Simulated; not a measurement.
The system is ZnH2O2.

```xyz
5
Lattice="3.2393 0.0000 0.0000 -1.6197 2.8053 0.0000 0.0000 0.0000 4.5160" Properties=species:S:1:pos:R:3 pbc="T T T"
Zn    0.0000    0.0000    0.0000
O     0.0000    1.8702    1.0486
O     1.6197    0.9351    3.4674
H     0.0000    1.8702    2.0246
H     1.6197    0.9351    2.4914
```

The cell comes from a database or a generator and needn't be the stable form of this composition.

| Property | Result |
| --- | --- |
| Program | unnamed code |
| Task | single point |
| Functional | PBE |
| Potentials or basis | built-in PAW |
| Cutoff | 420 eV (not typed: the program's choice for these potentials) |
| k mesh | 9 × 9 × 6 |
| Occupations | fermi-dirac, width 0.05 eV |
| Spin | no spin polarisation |

On this cell: pressure 0.2 GPa; largest force 0.153 eV/Å; band gap on the k mesh 2.45 eV, indirect (least direct gap 2.76 eV).

The same run follows on a disturbed copy (atoms moved at random, drawn with an rms of 0.05 Å):

```
CELL_PARAMETERS angstrom
3.23932 0.00000 0.00000
-1.61966 2.80534 0.00000
0.00000 0.00000 4.51600
ATOMIC_POSITIONS crystal
Zn 0.01606 0.01358 0.00905
O 0.33974 0.65576 0.22226
O 0.65715 0.33376 0.76085
H 0.35759 0.67787 0.44739
H 0.65893 0.31859 0.54747
```

**Question.** What does the disturbed cell give?

**Answer.** The energy moves by +16.2 meV/atom; pressure -0.6 GPa; largest force 1.868 eV/Å; band gap on the k mesh 2.34 eV, indirect (least direct gap 2.61 eV).

Forces in eV/Å, atoms in the order of the input:
```
Zn  -0.089 -0.296 -0.582
O    0.014  0.458  1.811
O    0.130  0.006  0.691
H   -0.071 -0.249 -1.659
H    0.016  0.082 -0.261
```

Stress tensor (GPa, compression positive):
```
 0.21 -0.27 -0.73
-0.27  1.95 -0.10
-0.73 -0.10 -3.82
```

Caveats: odd divisions of the mesh miss points on the zone boundary, where band edges often lie, so the gap on the mesh can be too wide.

A k mesh can miss the band edges.

Time and hardware: of two timed runs behind this (PBE single point; inputs of 5 atoms), the shorter needed 1.5 s of wall time and the longer 7.8 s, on 2 threads of Intel Xeon at 2.6 GHz (Ice Lake). Launch command: `dft run input.yaml --threads 2 --pin off --max-ram 5120MiB --backend cpu --events-out ev --progress --plain --runs-dir out`. The hosts were shared, so the times are rough. The program was a development build.
